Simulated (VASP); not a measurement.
A run of VASP 6.6.1:

INCAR

```
ALGO = Fast
EDIFF = 1E-6
ENCUT = 520
GGA = PS
ISIF = 2
ISMEAR = 0
LASPH = True
LCHARG = False
LREAL = False
LWAVE = False
NBANDS = 16
NELM = 100
PREC = Accurate
SIGMA = 0.15
```

The input KPOINTS:

```
k-points
0
Gamma
  14 14 14
```

POSCAR

```
AgBr
1.0
    3.6040670000      0.0000000000      0.0000000000
    0.0000000000      3.6040670000      0.0000000000
    0.0000000000      0.0000000000      3.6040670000
Ag Br
1 1
Direct
    0.0120145575      0.0120145575      0.0120145575
    0.5000000000      0.5000000000      0.5000000000
```

Potentials or basis: VASP PAW PBE potentials, release 64 (Ag, Br).

Run with:

```bash
$ cat potpaw_PBE.64/Ag/POTCAR potpaw_PBE.64/Br/POTCAR > POTCAR
$ mpirun -np 1 vasp_std > vasp.out
```

Hardware: 1 thread of Intel(R) Xeon(R) Platinum 8259CL CPU @ 2.50GHz (Skylake/Cascade Lake), with other jobs on the host.

**Question.** Estimate the wall time of this run.

**Answer.** Run time: 110 s on 1 thread of Intel(R) Xeon(R) Platinum 8259CL CPU @ 2.50GHz (Skylake/Cascade Lake), on a shared host, peak memory 0.34 GiB. Counts: scf iterations 12, k points 288.
